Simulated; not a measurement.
**SnPd3: do energies and stresses tell the same story?**

Method: DFT PBE, scalar-relativistic, plane waves, PAW.

Settings: cutoff 420 eV, Γ-centred mesh 10×10×10 on the computed 4-atom cell, Gaussian smearing of 0.10 eV; no spin polarisation.

Relaxed cell: Pm-3m, a = 4.039 Å, b = 4.039 Å, c = 4.039 Å, α = 90.00°, β = 90.00°, γ = 90.00°, 4 atoms in the primitive cell. Whether it is the stable form of this composition wasn't checked.

Energies at zero smearing and pressures from the stress tensor, at volumes with shape and atoms relaxed:
```tsv
V (Å³/atom)	E − E(first) (meV/atom)	P (GPa)
14.500	0.00	27.00
14.994	-69.25	18.20
15.488	-113.77	10.93
15.983	-137.91	4.93
16.477	-145.29	0.00
16.971	-138.82	-4.07
17.466	-120.97	-7.42
18.125	-82.89	-10.96
```

Question: Check P = −dE/dV between neighbouring volumes, and get the bulk modulus from the pressures alone.

Answer: With 1 eV/Å³ = 160.2 GPa:
```
middle V (Å³/atom)  −ΔE/ΔV (GPa) mean P (GPa)
            14.747        22.446        22.597
            15.241        14.430        14.562
            15.736         7.825         7.931
            16.230         2.389         2.466
            16.724        -2.095        -2.036
            17.218        -5.788        -5.742
            17.795        -9.257        -9.187
```

The two differ by 0.15 GPa at most. The mean of two end pressures misses the average over a step by about ΔV² P″/12, up to 0.14 GPa here; with that taken off 0.01 GPa remains. Around V = 16.477 Å³/atom, the two neighbours give B = −V ΔP/ΔV = 16.477 × 9.00 / 0.989 = 150.1 GPa, against B0 = 149.0 GPa from the Birch–Murnaghan fit of the energies.

Wall-clock times with 4 atoms in the input, where recorded: PBE single point (8 runs), 5 to 36 s each; PBE cell relaxation, 28 s. They ran on one thread of Arm Neoverse V2. Launch command: `dft run input.yaml --threads 1 --pin off --max-ram 2560MiB --backend cpu --events-out ev --progress --plain --runs-dir out`. Each time covers all that its run computed. The hosts were shared, so the times are rough. The program was a development build.
